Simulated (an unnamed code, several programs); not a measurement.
InP (P6_3mc) from a database of computed structures, relaxed with PBE in the unnamed code (plane waves, PAW): the symmetry is P6_3mc (No. 186, hexagonal); conventional cell a = 4.208 Å, c = 6.899 Å, 26.45 Å³ an atom. In is surrounded by 4 P at 2.58–2.59 Å; P is surrounded by 4 In at 2.58–2.59 Å. The cell was then scaled with its shape and fractional coordinates held, which makes it stiffer than a relaxed compression. The values are computed, spin-unpolarised, and not measurements.

```tsv
V (Å³/atom)	E (meV/atom)
24.866	19.69
25.659	4.60
26.453	0.00
28.040	15.95
```

(1) Pass a cubic E = c₀ + c₁u + c₂u² + c₃u³, with u = V − 26.255 Å³, through these points.

(2) Where is the minimum, and what bulk modulus follows?

(3) Predict the energy and the pressure at the withheld volume, 27.247 Å³.

Answers

(1) c₀ = 0.25, c₁ = -2.705, c₂ = 7.391, c₃ = -0.5311 (meV and Å³).

(2) dE/du = 0 at u = +0.187, so V₀ = 26.44 Å³. B = V₀ d²E/dV² = 26.44 × (2c₂ + 6c₃u) = 26.44 × 14.187 = 375 meV/Å³, and 1 meV/Å³ is 0.16022 GPa: 60 GPa. A third-order Birch-Murnaghan fit to all five points gives 26.45 Å³ and 59 GPa.

(3) With u = +0.992: E ≈ 4.32 meV and P = −dE/dV ≈ -1.66 GPa. The run gives 4.25 meV and, from its stress, -1.65 GPa.

Cost: 5 of the runs behind this (PBE single point; inputs of 4 atoms) needed 2 to 2.3 s of wall time each (median 2.1 s), on 2 threads of Arm Neoverse V2. Launch command: `dft run input.yaml --threads 2 --pin off --max-ram 2764MiB --backend cpu --events-out ev --progress --plain --runs-dir out`. The hosts were shared, so the times are rough. The unnamed code was a development build.
